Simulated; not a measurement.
# NaCSN: field gradients as cell or settings change, part 3 of 4

Starting from relaxed positions, NaCSN is deformed in several ways, and the gradients at the nuclei are followed. The cell is a structure deposited in the COD.

DFT, PBE, plane-wave PAW, default files, scalar-relativistic.

## 4. Volume scaled by 1.01

Input file input.yaml:

```yaml
crystal:
  lattice:
    - [13.4244521538, 0.0, 0.0]
    - [0.0, 4.1035881397, 0.0]
    - [0.0, 0.0, 5.6788041248]
  atoms:
    - { symbol: Na, position: [0.3949500345, 0.25, 0.9374644271] }
    - { symbol: Na, position: [0.1050499655, 0.75, 0.4374644271] }
    - { symbol: Na, position: [0.8949500345, 0.25, 0.5625355729] }
    - { symbol: Na, position: [0.6050499655, 0.75, 0.0625355729] }
    - { symbol: C, position: [0.1159088875, 0.25, 0.8739179806] }
    - { symbol: C, position: [0.3840911125, 0.75, 0.3739179806] }
    - { symbol: C, position: [0.6159088875, 0.25, 0.6260820194] }
    - { symbol: C, position: [0.8840911125, 0.75, 0.1260820194] }
    - { symbol: S, position: [0.1851087898, 0.25, 0.1122663135] }
    - { symbol: S, position: [0.3148912102, 0.75, 0.6122663135] }
    - { symbol: S, position: [0.6851087898, 0.25, 0.3877336865] }
    - { symbol: S, position: [0.8148912102, 0.75, 0.8877336865] }
    - { symbol: "N", position: [0.0668487763, 0.25, 0.6992367179] }
    - { symbol: "N", position: [0.4331512237, 0.75, 0.1992367179] }
    - { symbol: "N", position: [0.5668487763, 0.25, 0.8007632821] }
    - { symbol: "N", position: [0.9331512237, 0.75, 0.3007632821] }
kpoints:
  mp_grid: { grid: [2, 5, 4] }
scf:
  occupations: { method: fermi_dirac, width: 0.02 }
hamiltonian:
  xc: pbe
  pseudopotentials: { kind: paw }
output:
  forces: true
  stress: true
  populations: true
  efg:
    quadrupole_moments_barn: { Na: 0.104, S: -0.0694, "N": 0.02044 }
    contact_densities: true
  write_density: true
  write_potential: true
  elf: true
  volumetric_format: npy
```

Command:

```sh
$ dft run input.yaml --threads 1 --pin off --max-ram 3072MiB --backend cpu --events-out ev --progress --plain --runs-dir out
```

The program printed:

```text
Warning: RAYON_NUM_THREADS=1 ignored (pool sized by the plan → 1); use --threads N
Engine: dft, aarch64-unknown-linux-gnu
Pseudopotentials: kind: paw
Pseudopotential: Na, paw, valence charge 9, recommended cutoff 420 eV (normal), Na.paw
Pseudopotential: C, paw, valence charge 4, recommended cutoff 420 eV (normal), C.paw
Pseudopotential: S, paw, valence charge 6, recommended cutoff 420 eV (normal), S.paw
Pseudopotential: N, paw, valence charge 5, recommended cutoff 420 eV (normal), N.paw
Functional definition: PBE
  parameter kappa = 0.804
  parameter beta = 0.06672455060314922
  exchange = pbe_x(kappa = kappa, mu = beta*pi^2/3)
  correlation = pbe_c(beta = beta)
Crystal: 16 atoms, lattice volume = 312.836 Å³
Basis set: ecut = 420 eV, 6143 PW (Γ), exchange–correlation on 180×60×80 points (8 copies of the dense FFT grid, shifted against one another)
Bands: 64, of which v1, the nominal top of the filled ones, is band 48 counted from 1 (47 counted from 0)
Symmetry: 8 space group operations
Space group: Pnma (ITA 62), of the structure as read, at distance tolerance 6.8e-5 Å
k-points: 18 of 40
Non-local potential: Na, projectors of the file, l = 0: 3, l = 1: 2, l = 2: 1
Non-local potential: C, projectors of the file, l = 0: 2, l = 1: 2, l = 2: 1
Non-local potential: S, projectors of the file, l = 0: 2, l = 1: 2, l = 2: 2
Non-local potential: N, projectors of the file, l = 0: 2, l = 1: 2, l = 2: 1
PAW form: soft (Blöchl's): semilocal exchange-correlation on the pseudo side does not see the compensation charge
PAW one-centre angular grid: Na, 110 points (default); XC on 64 Gauss nodes
PAW one-centre angular grid: C, 110 points (default); XC on 64 Gauss nodes
PAW one-centre angular grid: S, 110 points (default); XC on 64 Gauss nodes
PAW one-centre angular grid: N, 110 points (default); XC on 64 Gauss nodes
Initial density: superposition of atomic densities (neutral atoms: chi_scale 0, normalization atom), corrected by the library's trained network
Initial wavefunctions: pseudopotential atomic-orbital guess
Functional: x = pbe(κ = 0.804, μ = 0.2195149727645171), c = pbe(β = 0.06672455060314922)
SCF iter   1: F=—  HF=-12099.384735 eV  |F-HF|=—  |Δ(HF+E_count)|=         —  Δρ=8.13e-4  dr2=1.11e-3  ethr=1.77e-3  ⟨swp⟩=6.6  Hψ=4811  notcnv=0  defer=7
preconditioner: auto → Resta (q_TF=auto, 2.241 Å⁻¹)  ε∞=3.0  [insulator: Δε(μ)=4.142 eV  Ē_g=11.781 eV  σ=0.020 eV  W_gap=1.00  n_scr=62 (ndim 8)  ℏωp=16.8 eV  f_vac=0.096  D(μ)=0.00/eV (n_scr^D=0)  ε∞_Penn≈3.0]
SCF iter   2: F=—  HF=-12099.386574 eV  |F-HF|=—  |Δ(HF+E_count)|=   1.84e-3  Δρ=4.97e-4  dr2=4.44e-4  ethr=1.16e-6  ⟨swp⟩=3.0  Hψ=2546  notcnv=0  defer=120
SCF iter   3: F=—  HF=-12099.389220 eV  |F-HF|=—  |Δ(HF+E_count)|=   2.65e-3  Δρ=2.26e-4  dr2=6.98e-5  ethr=4.63e-7  ⟨swp⟩=3.0  Hψ=1844  notcnv=0  defer=120
SCF iter   4: F=—  HF=-12099.389749 eV  |F-HF|=—  |Δ(HF+E_count)|=   5.29e-4  Δρ=8.73e-5  dr2=2.34e-5  ethr=7.27e-8  ⟨swp⟩=2.0  Hψ=1773  notcnv=0  defer=120
SCF iter   5: F=—  HF=-12099.389748 eV  |F-HF|=—  |Δ(HF+E_count)|=   1.87e-6  Δρ=4.11e-5  dr2=5.92e-6  ethr=2.44e-8  ⟨swp⟩=2.0  Hψ=1548  notcnv=0  defer=120
SCF iter   6: F=—  HF=-12099.389750 eV  |F-HF|=—  |Δ(HF+E_count)|=   2.02e-6  Δρ=1.30e-5  dr2=5.75e-7  ethr=6.17e-9  ⟨swp⟩=2.5  Hψ=1681  notcnv=0  defer=120
SCF iter   7: F=-12099.389750 eV  HF=-12099.389750 eV  |F-HF|=2.30e-8  |Δ(HF+E_count)|=   8.99e-7  Δρ=3.87e-6  dr2=7.37e-8  ethr=1.04e-10  ⟨swp⟩=13.1  Hψ=8447  notcnv=0
SCF 1 converged in 7 iterations: F = -12099.389750 eV  dr2 = 7.37e-8
SCF converged after 7 iterations
Free energy (F): -12099.389750 eV
Harris-Foulkes:  -12099.389750 eV  (|F-HF|=2.30e-8)
Internal energy: -12099.389750 eV  (E = F + TS)
E sigma→0 (E₀):  -12099.389750 eV
Fermi energy:    3.490896 eV
--- Per-component energies (eV) ---
  E_band       = -1184.495810
  E_kinetic    = 1774.724543
  E_local      = -8317.320857  (includes V_loc(G=0)·N_el)
  E_nonlocal   = 874.447113
  E_hartree    = 2922.975475
  E_xc         = -967.554131
  E_vxc        = -1079.660584  (∫ρ·V_xc dr)
  E_paw        = -4360.301139  (= ΣΔE_a)
  E_vpaw       = -282.630718  (= ΣTr[D̂ρ^β])
  E_aug_tail   = 0.000364  (compensation charges beyond the density's cutoff)
  E_ewald      = -4026.361119
  E_smearing   = -0.000000  (= −TS)
  E_closure    = 0.000000  (closes the sum)
  Σ components = -12099.389750   (vs F -12099.389750, Δ=0.00e0)
--- Forces (eV/Å), atoms counted from 1 ---
  atom   1  Na     0.00166071     0.00000000    -0.00487207
  atom   2  Na    -0.00166071     0.00000000    -0.00487207
  atom   3  Na     0.00166071     0.00000000     0.00487207
  atom   4  Na    -0.00166071     0.00000000     0.00487207
  atom   5  C     -0.11866213     0.00000000    -0.16801917
  atom   6  C      0.11866213     0.00000000    -0.16801917
  atom   7  C     -0.11866213     0.00000000     0.16801917
  atom   8  C      0.11866213     0.00000000     0.16801917
  atom   9  S     -0.10647725     0.00000000    -0.15475520
  atom  10  S      0.10647725     0.00000000    -0.15475520
  atom  11  S     -0.10647725     0.00000000     0.15475520
  atom  12  S      0.10647725     0.00000000     0.15475520
  atom  13  N      0.21809597     0.00000000     0.30816535
  atom  14  N     -0.21809597     0.00000000     0.30816535
  atom  15  N      0.21809597     0.00000000    -0.30816535
  atom  16  N     -0.21809597     0.00000000    -0.30816535
  max |Σ_I F_I| component: 5.55e-17 eV/Å
--- Stress (GPa, compression-positive) ---
        0.024748       0.000000       0.000000
        0.000000       0.327982       0.000000
        0.000000       0.000000      -0.800600
  P = ⅓ Tr σ = -0.1493 GPa (-1.493 kbar)
--- PAW observables at the nuclei: V_zz in 10²¹ V/m², potentials from the cell's mean, atoms counted from 1 ---
  atom   1  Na V_zz =    +0.423591   η = 0.8770   by run symmetry: allowed   C_q = +1.0652 MHz
            electrostatic potential = -974.346200 V   contact ρ = 5904.192525 e/Å³
  atom   2  Na V_zz =    +0.423591   η = 0.8770   by run symmetry: allowed   C_q = +1.0652 MHz
            electrostatic potential = -974.346200 V   contact ρ = 5904.192525 e/Å³
  atom   3  Na V_zz =    +0.423591   η = 0.8770   by run symmetry: allowed   C_q = +1.0652 MHz
            electrostatic potential = -974.346200 V   contact ρ = 5904.192525 e/Å³
  atom   4  Na V_zz =    +0.423591   η = 0.8770   by run symmetry: allowed   C_q = +1.0652 MHz
            electrostatic potential = -974.346200 V   contact ρ = 5904.192525 e/Å³
  atom   5  C  V_zz =    -3.211369   η = 0.0496   by run symmetry: allowed
            electrostatic potential = -407.952438 V   contact ρ = 869.545148 e/Å³
  atom   6  C  V_zz =    -3.211369   η = 0.0496   by run symmetry: allowed
            electrostatic potential = -407.952438 V   contact ρ = 869.545148 e/Å³
  atom   7  C  V_zz =    -3.211369   η = 0.0496   by run symmetry: allowed
            electrostatic potential = -407.952438 V   contact ρ = 869.545148 e/Å³
  atom   8  C  V_zz =    -3.211369   η = 0.0496   by run symmetry: allowed
            electrostatic potential = -407.952438 V   contact ρ = 869.545148 e/Å³
  atom   9  S  V_zz =   +22.271240   η = 0.0403   by run symmetry: allowed   C_q = -37.3730 MHz
            electrostatic potential = -1627.696379 V   contact ρ = 19767.201381 e/Å³
  atom  10  S  V_zz =   +22.271240   η = 0.0403   by run symmetry: allowed   C_q = -37.3730 MHz
            electrostatic potential = -1627.696379 V   contact ρ = 19767.201381 e/Å³
  atom  11  S  V_zz =   +22.271240   η = 0.0403   by run symmetry: allowed   C_q = -37.3730 MHz
            electrostatic potential = -1627.696379 V   contact ρ = 19767.201381 e/Å³
  atom  12  S  V_zz =   +22.271240   η = 0.0403   by run symmetry: allowed   C_q = -37.3730 MHz
            electrostatic potential = -1627.696379 V   contact ρ = 19767.201381 e/Å³
  atom  13  N  V_zz =    -3.777079   η = 0.0490   by run symmetry: allowed   C_q = -1.8668 MHz
            electrostatic potential = -508.585608 V   contact ρ = 1416.644655 e/Å³
  atom  14  N  V_zz =    -3.777079   η = 0.0490   by run symmetry: allowed   C_q = -1.8668 MHz
            electrostatic potential = -508.585608 V   contact ρ = 1416.644655 e/Å³
  atom  15  N  V_zz =    -3.777079   η = 0.0490   by run symmetry: allowed   C_q = -1.8668 MHz
            electrostatic potential = -508.585608 V   contact ρ = 1416.644655 e/Å³
  atom  16  N  V_zz =    -3.777079   η = 0.0490   by run symmetry: allowed   C_q = -1.8668 MHz
            electrostatic potential = -508.585608 V   contact ρ = 1416.644655 e/Å³
--- Band table (eV; the first three rows and the last of 18) ---
  k-point 0: bands = ["-48.7011", "-48.7011", "-48.6998", "-48.6998", "-20.6352", "-20.6347", "-20.6345", "-20.6343", "-20.6211", "-20.6209", "-20.6175", "-20.6173", "-20.6087", "-20.6086", "-20.6042", "-20.6029", "-15.6039", "-15.5833", "-15.5448", "-15.5274", "-11.8931", "-11.8730", "-11.7329", "-11.7212", "-4.7478", "-4.7142", "-4.5596", "-4.5346", "-2.9397", "-2.7337", "-2.3727", "-2.3065", "-2.2572", "-2.2484", "-2.2078", "-2.1275", "-2.1008", "-1.9720", "-1.9702", "-1.9109", "-0.1369", "0.2584", "0.5122", "0.9579", "1.1491", "1.1659", "1.3878", "1.4172", "5.6825", "6.2694", "6.2756", "6.3715", "6.4083", "6.5468", "6.7695", "6.8801", "6.8958", "6.9411", "6.9855", "7.1450", "7.5270", "8.2632", "8.6159", "8.6287"]
  k-point 1: bands = ["-48.7011", "-48.7011", "-48.6998", "-48.6998", "-20.6355", "-20.6352", "-20.6345", "-20.6345", "-20.6211", "-20.6209", "-20.6174", "-20.6173", "-20.6087", "-20.6086", "-20.6039", "-20.6031", "-15.5886", "-15.5734", "-15.5452", "-15.5336", "-11.8866", "-11.8612", "-11.7749", "-11.7538", "-4.6654", "-4.5973", "-4.5221", "-4.4866", "-2.9546", "-2.8428", "-2.6099", "-2.5599", "-2.2059", "-2.1895", "-2.1612", "-2.1178", "-2.0941", "-2.0910", "-2.0037", "-1.9967", "0.2529", "0.5903", "0.6817", "1.0547", "1.1118", "1.2195", "1.2785", "1.3916", "5.8583", "6.0246", "6.0568", "6.1225", "6.5205", "6.5464", "6.5814", "6.8164", "6.8219", "6.9067", "6.9918", "6.9992", "8.0049", "8.0482", "8.3203", "8.7259"]
  k-point 2: bands = ["-48.7011", "-48.7011", "-48.6998", "-48.6998", "-20.6358", "-20.6358", "-20.6347", "-20.6347", "-20.6210", "-20.6210", "-20.6174", "-20.6174", "-20.6087", "-20.6087", "-20.6035", "-20.6035", "-15.5614", "-15.5614", "-15.5497", "-15.5497", "-11.8474", "-11.8474", "-11.8190", "-11.8190", "-4.5134", "-4.5134", "-4.4598", "-4.4598", "-3.0797", "-3.0797", "-2.5927", "-2.5927", "-2.3253", "-2.3253", "-2.1215", "-2.1215", "-2.0764", "-2.0764", "-2.0386", "-2.0386", "0.7410", "0.7410", "1.0320", "1.0320", "1.1446", "1.1446", "1.2979", "1.2979", "5.5619", "5.5619", "6.0207", "6.0207", "6.6227", "6.6227", "6.6862", "6.6862", "6.8925", "6.8925", "7.1516", "7.1516", "7.7076", "7.7076", "8.8171", "8.8171"]
  k-point 17: bands = ["-48.7005", "-48.7005", "-48.7001", "-48.7001", "-20.6327", "-20.6327", "-20.6308", "-20.6308", "-20.6301", "-20.6301", "-20.6269", "-20.6269", "-20.6089", "-20.6089", "-20.6051", "-20.6051", "-15.5337", "-15.5337", "-15.5301", "-15.5301", "-11.7725", "-11.7725", "-11.7639", "-11.7639", "-4.3895", "-4.3895", "-4.3773", "-4.3773", "-2.8309", "-2.8309", "-2.7252", "-2.7252", "-2.4428", "-2.4428", "-2.4279", "-2.4279", "-2.2712", "-2.2712", "-2.2526", "-2.2526", "0.2773", "0.2773", "0.3113", "0.3113", "1.0277", "1.0277", "1.0935", "1.0935", "5.9500", "5.9500", "6.0860", "6.0860", "6.1063", "6.1063", "6.1930", "6.1930", "7.6508", "7.6508", "7.6969", "7.6969", "8.6540", "8.6540", "8.8598", "8.8598"]
--- Löwdin populations: 16 sites ---
  site symbol       q [e]
     0     Na      8.2770
     1     Na      8.2770
     2     Na      8.2770
     3     Na      8.2770
     4      C      3.9619
     5      C      3.9619
     6      C      3.9619
     7      C      3.9619
     8      S      6.1649
     9      S      6.1649
    10      S      6.1649
    11      S      6.1649
    12      N      5.4340
    13      N      5.4340
    14      N      5.4340
    15      N      5.4340
  spilling = 0.006760 (of n_electrons = 96.000000)
```

Run time: 40 s. Hardware: 1 thread of an Arm CPU, shared host; peak memory 0.67 GiB.

State: gap on the mesh 4.14 eV, largest force 0.378 eV/Å, pressure -0.1 GPa.

What changed since step 2 (V_zz in 10²¹ V/m²):

```tsv
site	atoms	V_zz, PBE relaxed	V_zz, V × 1.01	η, PBE relaxed	η, V × 1.01
Na	1, 2, 3, …	0.44	0.42	0.88	0.88
C	5, 6, 7, …	-3.23	-3.21	0.05	0.05
S	9, 10, 11, …	22.0	22.3	0.04	0.04
N	13, 14, 15, …	-3.86	-3.78	0.05	0.05
```

The sizes of the gradients above 0.15 moved by 1.7 % in the median, 3 % at the site that moves most (small gradients counted from 0.15; Na, 0.44 to 0.42).

[end of part 3 of 4]
